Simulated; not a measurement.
# Cr: the effect of functional

The system is Cr.

```xyz
2
Lattice="2.6958 0.0000 0.0000 -1.3479 2.3346 0.0000 0.0000 0.0000 4.3804" Properties=species:S:1:pos:R:3 pbc="T T T"
Cr    1.3479    0.7782    3.2853
Cr    0.0000    1.5564    1.0951
```

This isn't the form of Cr at room conditions, which is bcc.

The cell isn't the ideal one: volume scaled by 0.98.

Alike in all runs:

| Quantity | Value |
| --- | --- |
| Program | unnamed code |
| Task | single point |
| Potentials or basis | all-electron LAPW, scalar-relativistic |
| Cutoff | 258 eV (chosen from the basis error) |
| Basis error allowed | 0.001 eV/atom |
| k mesh | 11 × 11 × 6 |
| Occupations | fermi-dirac, width 0.05 eV |
| Spin | collinear spin, ferromagnetic start |
| Starting moments | [3.0, 3.0] μB |

```tsv
functional	pressure (GPa)	moment (μB)
LDA	-37.1	0.61
PBEsol	-30.5	1.49
r2SCAN	?	?
```

Q: What does the run with functional r2SCAN give?

A: Pressure 4.1 GPa; moment 0.00 μB.

Caveats: the starting moments weren't kept (some runs).

Wall time of the runs with 2 atoms in the input: PBEsol single point, 17 s; LDA single point, 19 s; r2SCAN single point, 4.6 min. They ran on 2 threads of Arm Neoverse V1. Each time covers all that its run computed. The hosts were shared, so the times are rough. The program was a development build.
